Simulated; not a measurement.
# Does RbNbO3 in P4mm form from Nb2O5 and Rb2O?

Plane-wave DFT with scalar-relativistic PAW potentials, cutoff 420 eV, Γ-centred meshes chosen by cell and gap, Gaussian smearing with energies taken to zero width. Every cell was relaxed (cell and atoms) in a run of its own, within the symmetry of its start. Functional: PBEsol.

The ternary relaxed to P4mm, 5 atoms in the computed cell, a = 3.824 Å, c = 5.467 Å; sites (symmetry × multiplicity) Rb 4mm × 1, Nb 4mm × 1, O 2mm. × 2 + 4mm × 1.

Total energies hold large constants for each element; a whole number of eV per atom of each element is taken off below, which cancels in a balanced reaction.

```csv
compound,lowest structure computed,structures tried,V (Å³/atom),gap on mesh (eV),"E (eV per formula unit, common shift removed)"
RbNbO3,P4mm,1,15.99,1.66,-13.9575
Nb2O5,C2/m,2,13.90,2.17,-21.2175
Rb2O,Fm-3m,2,24.98,1.48,-3.1672
```

Question: Balance the reaction and work out its energy at 0 K.

Answer: The balance is 1/2 Nb2O5 + 1/2 Rb2O → RbNbO3. ΔE = -1.765 eV per formula unit, -353 meV/atom, and the volume changes by -7.1 %. The ternary lies below these binaries, so it can form from them; whether it is stable also hangs on other ternaries and on other oxidation states, which this balance leaves out. Against the elements it is bound by 2.53 eV/atom, 7 times the size of this reaction energy: most of the binding is already in the binaries, and stability is decided by the small rest. A lower form of a binary that wasn't tried would raise the value, and a lower form of the ternary would lower it.

Timing: 6 timed runs behind this needed 1 s to 2.5 min of wall time each (median 7.9 s), on 1 to 4 threads of Arm Neoverse V2 or Intel Xeon at 2.7 GHz (where recorded). Launch command of the longest: `dft run input.yaml --threads 1 --pin off --max-ram 2560MiB --backend cpu --events-out ev --progress --plain --runs-dir out`. Some hosts were shared, and the program was a development build.
